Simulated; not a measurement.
# LaTe (Fm-3m) in the unnamed code: ladder of functionals with exchange-only PBE

Aim: the ladder of functionals of LaTe with exchange-only PBE.

Program: the unnamed code. These are calculated values, not measurements. Logs are shortened: lines on timing, memory, paths and dates and some standing lists are left out, and cuts for length are marked.

## Step 1: The structure

The structure is cubic, space group Fm-3m (No. 225). The conventional cell has a = 6.436 Å, b = 6.436 Å, c = 6.436 Å, α = 90.00°, β = 90.00°, γ = 90.00°. Around La (site symmetry m-3m) lie 6 Te at 3.22 Å. Te (site symmetry m-3m) has 6 La at 3.22 Å as nearest neighbours.

## Step 2: Ladder of functionals, exchange-only PBE, collinear spin, ferromagnetic start

Contents of input.yaml:

```yaml
crystal:
  lattice:
    - [0.0, 3.218, 3.218]
    - [3.218, 0.0, 3.218]
    - [3.218, 3.218, 0.0]
  atoms:
    - { symbol: La, position: [0.0, 0.0, 0.0], spin: 0.5 }
    - { symbol: Te, position: [0.5, 0.5, 0.5] }
hamiltonian:
  xc: { exchange: pbe, correlation: none }
  pseudopotentials: { kind: paw, source: jth }
magnetization:
  spin_polarized: true
kpoints:
  mp_grid: { grid: [7, 7, 7] }
scf:
  occupations: { method: gaussian, width: 0.01 }
output:
  forces: true
  stress: true
  eigenvalues: true
  xc_energy_on_converged_density: [lda, pbe, pbesol, rpbe, revpbe, blyp, r2scan]
```

Potentials or basis: JTH PAW.

Launch:

```bash
$ dft run input.yaml --threads 1 --pin off --max-ram 2560MiB --backend cpu --events-out ev --progress --plain --runs-dir out
```

What it wrote:

```text
Warning: the checks of this La dataset prove no rule for summing its radial tables, as where they were carried onto another mesh than they were made on, and Gregory's rule is taken, under which a leading mesh point left out moves its sums only by what lay on the interval it spanned. That does not make them correct, and they differ from Quantum ESPRESSO's on this file; a re-export a fraction of a mesh step off can move them. hamiltonian.pseudopotentials.radial_quadrature: simpson_from_first_knot sums it by `pw.x`'s rule; on a PAW file no value gives `pw.x`'s numbers. What more to know: hamiltonian.pseudopotentials.radial_quadrature, in the input reference
Warning: the checks of this Te dataset prove no rule for summing its radial tables, as where they were carried onto another mesh than they were made on, and Gregory's rule is taken, under which a leading mesh point left out moves its sums only by what lay on the interval it spanned. That does not make them correct, and they differ from Quantum ESPRESSO's on this file; a re-export a fraction of a mesh step off can move them. hamiltonian.pseudopotentials.radial_quadrature: simpson_from_first_knot sums it by `pw.x`'s rule; on a PAW file no value gives `pw.x`'s numbers. What more to know: hamiltonian.pseudopotentials.radial_quadrature, in the input reference
Warning: RAYON_NUM_THREADS=1 ignored (pool sized by the plan → 1); use --threads N
Engine: dft, aarch64-unknown-linux-gnu
Pseudopotentials: kind: paw
Pseudopotential: La, paw, valence charge 11, recommended cutoff 840 eV (normal), La.paw
Pseudopotential: Te, paw, valence charge 6, recommended cutoff 540 eV (normal), Te.paw
Functional definition: unnamed
  exchange = pbe_x
  correlation = 0
Crystal: 2 atoms, lattice volume = 66.648 Å³
Basis set: ecut = 840 eV, 3695 PW (Γ), exchange–correlation on 90×90×90 points (8 copies of the dense FFT grid, shifted against one another)
Bands: 13, of which v1, the nominal top of the filled ones, is band 9 counted from 1 (8 counted from 0)
Symmetry: 48 space group operations
Space group: Fm-3m (ITA 225), of the structure as read, at distance tolerance 4.1e-5 Å
Magnetic group: BNS 225.116 (UNI 1618), of the structure as read, at distance tolerance 4.1e-5 Å
k-points: 20 of 343
Non-local potential: La, projectors of the file, l = 0: 2, l = 1: 2, l = 2: 2, l = 3: 2
Non-local potential: Te, projectors of the file, l = 0: 2, l = 1: 2
PAW form: soft (Blöchl's): semilocal exchange-correlation on the pseudo side does not see the compensation charge
PAW frozen core: La, regenerated for the run's functional, and the local potential with it (the file was generated under x = pbe(κ = 0.804, μ = 0.2195149727645171), c = pbe(β = 0.06672455060314922))
PAW one-centre angular grid: La, 590 points (default); XC on 64 Gauss nodes
PAW one-centre angular grid: Te, 110 points (default); XC on 64 Gauss nodes
Initial density: superposition of atomic densities (chi_scale 0.1, normalization cell, long waves kept (reshape's long-wave potential 0.00 eV rms))
Starting moments: Σ|m| = 0.5 μB on 1 of 2 sites
Initial wavefunctions: pseudopotential atomic-orbital guess
Functional: x = pbe(κ = 0.804, μ = 0.2195149727645171), c = none
Listed functional: x = slater, c = lda
Listed functional: x = pbe(κ = 0.804, μ = 0.2195149727645171), c = pbe(β = 0.06672455060314922)
Listed functional: x = pbesol(κ = 0.804, μ = 0.12345679012345678), c = pbesol(β = 0.046)
Listed functional: x = rpbe, c = pbe(β = 0.06672455060314922)
Listed functional: x = revpbe(κ = 1.245, μ = 0.2195149727645171), c = pbe(β = 0.06672455060314922)
Listed functional: x = b88, c = lyp
Listed functional: x = r2scan, c = r2scan; τ floored in thin density (d = 2e-4 eV/Å³)
SCF iter   1: F=—  HF=-11008.924150 eV  |F-HF|=—  |Δ(HF+E_count)|=         —  Δρ=1.38e-2 (↑1.38e-2 ↓1.26e-2)  dr2=8.97e-1  dr2_m=9.48e-3  M=0.244 μB ∫|m|=0.280 μB  β_m=0.30  ethr=3.10e-3  ⟨swp⟩=6.5  Hψ=3766  notcnv=0
Mixer restart at iter 1: flushing history
preconditioner: auto → none  [insulator: Δε(μ)=0.011 eV  Ē_g=5.236 eV  σ=0.010 eV  W_gap=0.53  n_scr=14 (ndim 8)  ℏωp=13.6 eV  f_vac=0.001  D(μ)=5.86/eV (n_scr^D=64)  ε∞_Penn≈7.8]
SCF iter   2: F=—  HF=-11008.735732 eV  |F-HF|=—  |Δ(HF+E_count)|=   1.88e-1  Δρ=6.67e-3 (↑5.52e-3 ↓6.67e-3)  dr2=5.35e-2  dr2_m=6.39e-3  M=0.121 μB ∫|m|=0.157 μB  β_m=0.30  ethr=3.10e-3  ⟨swp⟩=4.1  Hψ=1569  notcnv=0  defer=16
preconditioner: auto → Kerker (q_TF=auto, 2.173 Å⁻¹)  [metal: Δε(μ)=0.007 eV  Ē_g=6.348 eV  σ=0.010 eV  W_gap=0.35  n_scr=14 (ndim 8)  ℏωp=13.6 eV  f_vac=0.001  D(μ)=2.32/eV (n_scr^D=14)]
spin=Collinear: Kerker preconditioning applied to the charge; magnetization (m = ρ↑ − ρ↓) channel mixes plain (no charge-response kernel on spin).
SCF iter   3: F=—  HF=-11008.739806 eV  |F-HF|=—  |Δ(HF+E_count)|=   4.07e-3  Δρ=5.06e-3 (↑4.10e-3 ↓5.06e-3)  dr2=3.26e-2  dr2_m=3.52e-3  M=0.108 μB ∫|m|=0.140 μB  β_m=0.65  ethr=3.15e-4  ⟨swp⟩=2.2  Hψ=667  notcnv=0  defer=16
SCF iter   4: F=—  HF=-11008.749999 eV  |F-HF|=—  |Δ(HF+E_count)|=   1.02e-2  Δρ=9.82e-4 (↑9.82e-4 ↓7.14e-4)  dr2=1.90e-3  dr2_m=5.27e-5  M=0.061 μB ∫|m|=0.071 μB  β_m=0.83  ethr=1.92e-4  ⟨swp⟩=3.3  Hψ=1073  notcnv=0  defer=16
SCF iter   5: F=—  HF=-11008.750666 eV  |F-HF|=—  |Δ(HF+E_count)|=   6.67e-4  Δρ=2.51e-4 (↑2.20e-4 ↓2.51e-4)  dr2=1.98e-4  dr2_m=2.41e-6  M=0.061 μB ∫|m|=0.065 μB  β_m=0.85  ethr=1.12e-5  ⟨swp⟩=4.2  Hψ=1272  notcnv=0  defer=16
SCF iter   6: F=—  HF=-11008.750770 eV  |F-HF|=—  |Δ(HF+E_count)|=   1.04e-4  Δρ=1.15e-4 (↑1.15e-4 ↓9.27e-5)  dr2=3.07e-5  dr2_m=3.15e-7  M=0.061 μB ∫|m|=0.064 μB  β_m=0.92  ethr=1.17e-6  ⟨swp⟩=2.0  Hψ=803  notcnv=0  defer=16
SCF iter   7: F=—  HF=-11008.750794 eV  |F-HF|=—  |Δ(HF+E_count)|=   2.39e-5  Δρ=2.45e-5 (↑2.45e-5 ↓2.13e-5)  dr2=1.76e-6  dr2_m=4.02e-8  M=0.061 μB ∫|m|=0.064 μB  β_m=0.96  ethr=1.81e-7  ⟨swp⟩=2.7  Hψ=1051  notcnv=0  defer=16
SCF iter   8: F=—  HF=-11008.750797 eV  |F-HF|=—  |Δ(HF+E_count)|=   3.72e-6  Δρ=8.43e-6 (↑8.43e-6 ↓4.74e-6)  dr2=1.70e-7  dr2_m=3.78e-9  M=0.061 μB ∫|m|=0.064 μB  β_m=0.98  ethr=1.03e-8  ⟨swp⟩=2.3  Hψ=825  notcnv=0  defer=16
SCF iter   9: F=—  HF=-11008.750797 eV  |F-HF|=—  |Δ(HF+E_count)|=   1.15e-7  Δρ=1.13e-6 (↑1.13e-6 ↓8.29e-7)  dr2=1.25e-9  dr2_m=1.87e-10  M=0.061 μB ∫|m|=0.064 μB  β_m=0.99  ethr=9.98e-10  ⟨swp⟩=2.1  Hψ=833  notcnv=0  defer=16
SCF iter  10: F=—  HF=-11008.750797 eV  |F-HF|=—  |Δ(HF+E_count)|=   4.48e-9  Δρ=1.80e-7 (↑1.80e-7 ↓1.59e-7)  dr2=5.03e-11  dr2_m=2.07e-12  M=0.061 μB ∫|m|=0.064 μB  β_m=1.00  ethr=7.36e-12  ⟨swp⟩=2.9  Hψ=943  notcnv=0  defer=16
SCF iter  11: F=-11008.750797 eV  HF=-11008.750797 eV  |F-HF|=0.00e0  |Δ(HF+E_count)|=  1.76e-10  Δρ=3.32e-8 (↑3.32e-8 ↓3.23e-8)  dr2=3.01e-12  dr2_m=6.15e-14  M=0.061 μB ∫|m|=0.064 μB  ethr=1.00e-12  ⟨swp⟩=4.7  Hψ=2261  notcnv=0
SCF 1 converged in 11 iterations: F = -11008.750797 eV  dr2 = 3.01e-12
SCF converged after 11 iterations
Magnetization: 0.0612 μB (8.5306 up, 8.4694 down)
Absolute magnetization: 0.0642 μB (∫|ρ↑−ρ↓|, with the PAW one-centre terms)
Spin contamination: 0.0000 ħ² per cell (⟨S²⟩ above its minimum at these occupations)
Per-site moments (μB) at R_I (Å): [(0.026146814073345924, 1.327425), (-8.975885464456965e-5, 1.327425)]
Free energy (F): -11008.750797 eV
Harris-Foulkes:  -11008.750797 eV  (|F-HF|=0.00e0)
Internal energy: -11008.750582 eV  (E = F + TS)
E sigma→0 (E₀):  -11008.750690 eV
Entropy (-TS):   -0.000216 eV (-0.108 meV/atom)
Fermi energy:    11.962254 eV
--- Per-component energies (eV) ---
  E_band       = -16.616187
  E_kinetic    = 333.666688
  E_local      = -203.865259  (includes V_loc(G=0)·N_el)
  E_nonlocal   = -151.551657
  E_hartree    = 130.420891
  E_xc         = -362.524500
  E_vxc        = -283.314475  (∫ρ·V_xc dr)
  E_paw        = -9788.856150  (= ΣΔE_a)
  E_vpaw       = 27.606754  (= ΣTr[D̂ρ^β])
  E_aug_tail   = -0.000037  (compensation charges beyond the density's cutoff)
  E_ewald      = -966.167981
  E_core_change = 0.127424  (= ΣΔE_core)
  E_smearing   = -0.000216  (= −TS)
  E_closure    = 0.000000  (closes the sum)
  Σ components = -11008.750797   (vs F -11008.750797, Δ=0.00e0)
--- Forces (eV/Å), atoms counted from 1 ---
  atom   1  La    -0.00000000     0.00000000    -0.00000000
  atom   2  Te     0.00000000    -0.00000000    -0.00000000
  max |Σ_I F_I| component: 1.91e-29 eV/Å
--- Stress (GPa, compression-positive) ---
       10.497552       0.000000      -0.000000
        0.000000      10.497552      -0.000000
        0.000000       0.000000      10.497552
  P = ⅓ Tr σ = 10.4976 GPa (104.976 kbar)
--- E_xc of listed functionals on the converged density (eV per cell; not total energies) ---
  on the closing iteration's output density plus the core of the run's pseudopotentials (for a meta-GGA, its output tau too, plus the cores' where a run under it adds that), as the run's own E_xc is; on PAW an entry holds the one-centre parts besides; self-consistent for {"exchange":"pbe","correlation":"none","exx":null} alone
  E_xc = -9990.988784  lda
  E_xc = -10316.077999  pbe
  E_xc = -10149.591162  pbesol
  E_xc = -10334.536812  rpbe
  E_xc = -10329.216868  revpbe
  E_xc = -10351.804753  blyp
  E_xc = -10346.238792  r2scan
--- Band table (eV; the first three rows and the last of 40) ---
  k-point 0 ↑: bands = ["-21.7393", "-5.4055", "-5.4055", "-5.4055", "-0.5460", "9.4457", "9.4457", "9.4457", "11.7776", "11.7776", "11.7776", "12.4336", "12.4336"]
  k-point 1 ↑: bands = ["-21.7351", "-5.5037", "-5.4093", "-5.4093", "-0.3484", "8.6685", "8.9976", "8.9976", "11.8595", "12.0264", "12.0264", "12.8730", "12.8730"]
  k-point 2 ↑: bands = ["-21.7257", "-5.7058", "-5.4178", "-5.4178", "0.1006", "7.4618", "8.3238", "8.3238", "12.1206", "12.5924", "12.5924", "13.1920", "13.1920"]
  k-point 19 ↓: bands = ["-21.6940", "-5.6253", "-5.5950", "-5.4927", "0.0992", "7.6879", "8.2668", "8.3163", "12.0679", "12.6627", "13.1808", "13.2062", "13.2506"]
```

Run time: 7.9 s. Hardware: 1 thread of Arm Neoverse V1, shared host; peak memory 0.51 GiB.

Results:

| Property | Result |
| --- | --- |
| Free energy | -11008.7508 eV |
| Pressure | 10.5 GPa |
| Band gap on the k mesh | none (metal or under the smearing width) |
| Net moment | 0.06 μB per cell |
| Absolute moment | 0.06 μB per cell |
| Site moments | La +0.03; Te -0.00 μB |

## Step 3: For comparison

An earlier run on the cell as given: functional PBE; potentials or basis unnamed-code PAW; cutoff 420 eV (not typed: the program's choice for these potentials); k mesh 7 × 7 × 7; occupations fermi-dirac, width 0.05 eV; no spin polarisation.

* Pressure: 1.4 GPa
* Band gap on the k mesh: none (metal or under the smearing width)
